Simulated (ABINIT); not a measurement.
In2Te3:

```
Te In
1.0
    -2.23709    6.70678    3.22436
     2.23709   -6.70678    3.22436
     2.23709    6.70678   -3.22436
Te In
3 2
Cartesian
  0.0000 4.6619 0.1511
  0.0000 0.0000 6.2758
  0.0000 8.7517 0.1511
  2.2371 4.5431 -1.6763
  0.0000 2.1637 1.5480
```

The cell is a database's computed one.

Base run:

* Program: ABINIT 10.8.3 (patched build)
* Functional: PBE
* Potentials or basis: JTH PAW PBE v2.0
* Cutoff: 599 eV
* k mesh: 7 × 7 × 7
* Occupations: fermi-dirac, width 0.05 eV
* Spin: no spin polarisation

Its results: band gap on the k mesh 0.10 eV, indirect (least direct gap 0.17 eV); pressure 0.0 GPa; largest force 0.079 eV/Å.

**Question.** The run is repeated on the same cell with these changes: functional from PBE to PBEsol; k mesh from 7 × 7 × 7 to 6 × 6 × 6. What comes out?

**Answer.** Band gap on the k mesh none (metal or under the smearing width); pressure -1.8 GPa; largest force 0.077 eV/Å.

Several settings changed at once, so the effect can't be laid on one alone.

Caveats: spin-orbit coupling is left out, which moves the levels of the heavy elements; an odd mesh through Γ misses points on the zone boundary, where band edges often lie (some runs); the PAW data sets were made with another functional, which shifts forces and pressure a little (some runs).

Wall times with 5 atoms in the input: PBE single point, 14 min on one thread of Arm Neoverse V1; PBEsol band structure, 33 min on one thread of Intel Xeon 6975P-C (Granite Rapids). Launch command: `abinit run.abi > log 2>&1`. The times give a sense of scale, and aren't a controlled comparison. The hosts were shared with other jobs, which can slow a run.
